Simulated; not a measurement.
Runs of the program on MoS2. The structure is trigonal, space group R3m (No. 160). The conventional cell has a = 3.160 Å, b = 3.160 Å, c = 18.450 Å, α = 90.00°, β = 90.00°, γ = 120.00°. Mo (site symmetry 3m) is surrounded by 6 S at 2.39 Å. Around S (site symmetry 3m) lie 3 Mo at 2.39 Å. Around S (site symmetry 3m) lie 3 Mo at 2.39 Å. Measurements of this composition are mostly on another form, of space group No. 194.

| task | level | spin | cell | k mesh | smearing | points for each segment of the path | atoms under strain | gap on the mesh (eV) | pressure (GPa) | relaxed volume (Å³/atom) | largest force (eV/Å) |
| --- | --- | --- | --- | --- | --- | --- | --- | --- | --- | --- | --- |
| relaxation of cell and atoms | revPBE | off | relaxed | 10 × 10 × 10 | fermi-dirac 0.05 eV | - | - | 1.65 | 0.0 | 25.99 | - |
| relaxation of cell and atoms | RPBE | off | relaxed | 10 × 10 × 10 | fermi-dirac 0.05 eV | - | - | 1.56 | 0.0 | 23.91 | - |
| band structure | PBEsol | off | as given | 10 × 10 × 10 | fermi-dirac 0.05 eV | 14 | - | 0.91 | 0.3 | - | 0.26 |
| band structure | revPBE | off | as given | 10 × 10 × 10 | fermi-dirac 0.05 eV | 14 | - | 0.99 | 7.3 | - | 0.57 |
| relaxation of cell and atoms | PBEsol | off | relaxed | 10 × 10 × 10 | fermi-dirac 0.05 eV | - | - | 1.02 | 0.0 | 17.91 | - |
| relaxation of cell and atoms | PBEsol+D4 | off | relaxed | 10 × 10 × 10 | fermi-dirac 0.05 eV | - | - | (b) | 0.0 | 16.68 | - |
| elastic constants | LDA | off | as given | 7 × 7 × 7 | fixed | - | relaxed | 0.99 | -2.6 | - | - |
| band structure | RPBE | off | as given | 10 × 10 × 10 | fermi-dirac 0.05 eV | 14 | - | 1.00 | 8.1 | - | (a) |
| band structure | BLYP | off | as given | 10 × 10 × 10 | fermi-dirac 0.05 eV | 14 | - | (c) | 12.9 | - | 0.93 |
| relaxation of cell and atoms | PBEsol+D3(BJ) | off | relaxed | 10 × 10 × 10 | fermi-dirac 0.05 eV | - | - | 0.52 | 0.0 | 16.21 | 0.01 |
| band structure | LDA | SOC, no magnetisation | as given | 7 × 7 × 7 | fermi-dirac 0.05 eV | 14 | - | 0.98 | -2.4 | - | (d) |
| band structure | PBEsol | SOC, no magnetisation | as given | 7 × 7 × 7 | fermi-dirac 0.05 eV | 14 | - | 1.01 | 0.3 | - | 0.26 |

Alike in all rows: potentials or basis built-in PAW; cutoff (eV) 420.

**Question.** Fill in the values left out.

**Answer.** (a) 0.59; (b) 0.66; (c) 0.97; (d) 0.08.

Caveats: the PAW data sets come from PBE, with cores solved anew for the run's functional, which leaves a small shift of forces and pressure; the plane-wave basis is chosen anew once the cell has moved, so the energies of steps on either side of that aren't comparable (some runs); the k mesh misses the band edges, so the gap on the mesh is wider than the one along the path (some runs); the volume moved by over 15 % (some runs); the volume moved by +47 % from the deposited cell, more than functionals usually miss (some runs); the volume moved by +35 % from the deposited cell, more than functionals usually miss (some runs); odd divisions of the mesh miss points on the zone boundary, where band edges often lie, so the gap on the mesh can be too wide (some runs).

A k mesh can miss the band edges, and rows without SOC leave out spin-orbit coupling on Mo.

Runs at the PBE level aren't shown here.

Cost: 12 timed runs behind this (inputs of 3 atoms) took 16 s to 4.6 min of wall time each (median 63 s), on 2 threads of Intel Xeon at 2.5 GHz (Skylake/Cascade Lake). Among them: PBEsol band structure, 16 s; RPBE band structure, 19 s; LDA band structure with spin-orbit coupling, 48 s; PBEsol+D4 cell relaxation, 75 s; LDA elastic-constant run, 2.9 min; revPBE cell relaxation, 4.6 min. Launch command: `dft run input.yaml --threads 2 --pin off --max-ram 5632MiB --backend cpu --events-out ev --progress --plain --runs-dir out`. The times give a sense of scale, and aren't a controlled comparison. The hosts were shared, and the program was a development build.
